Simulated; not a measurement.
## Nuclear-site quantities of LiPd as the cell is scaled

```yaml
crystal:
  lattice:
    - [2.76700, 0.00000, 0.00000]
    - [-1.38350, 2.39629, 0.00000]
    - [0.00000, 0.00000, 4.14900]
  atoms:
    - { symbol: Li, position: [0.66667, 0.33333, 0.00000] }
    - { symbol: Pd, position: [0.00000, 0.00000, 0.50000] }
```

Atom numbers follow the list: Li1, Pd2.

The cell is COD entry 1540314, as deposited and not checked against the literature; nothing was relaxed.

Spin polarisation is left out, and whether a magnetic state lies lower isn't shown here.

All numbers below come from DFT, PBE, all-electron PAW with datasets made for the crystal, scalar-relativistic.

Sampling and basis: a Γ-centred 14×14×8 k mesh, Fermi–Dirac smearing of 0.05 eV, cutoff 260 eV (chosen by the program for this cell), no spin polarisation.

The contact density is the mean electron density over the nuclear volume; its changes follow the s electrons' response to bonding and compression. Changes below are taken from the unscaled cell, where it is 94.8304 e/Å³ at Li1, 865679 e/Å³ at Pd2.

```json
{"V/V(cell)": "0.9600", "P (GPa)": "6.5", "Δρ(0) Li1 (e/Å³)": "?", "Δρ(0) Pd2 (e/Å³)": "?"}
{"V/V(cell)": "1.0000", "P (GPa)": "2.3", "Δρ(0) Li1 (e/Å³)": "0.00", "Δρ(0) Pd2 (e/Å³)": "0.00"}
{"V/V(cell)": "1.0400", "P (GPa)": "-1.0", "Δρ(0) Li1 (e/Å³)": "-0.04", "Δρ(0) Pd2 (e/Å³)": "?"}
```

Task: What belongs in the row "1.0400", column "Δρ(0) Pd2 (e/Å³)"?

Result: -3.74.

Task: Fill in "Δρ(0) Li1 (e/Å³)" for the row "0.9600".

Result: 0.05.

Task: Fill in "Δρ(0) Pd2 (e/Å³)" for the row "0.9600".

Result: 4.00.

The datasets are made afresh for each cell, so very small changes are uncertain.

Time and hardware: 3 timed runs behind this (inputs of 2 atoms) took 28 to 39 s of wall time each, on one thread of Arm Neoverse N1. Launch command: `dft run input.yaml --threads 1 --pin off --max-ram 2048MiB --backend cpu --events-out ev --progress --plain --runs-dir out`. The hosts were shared, so the times are rough. The program was a development build.
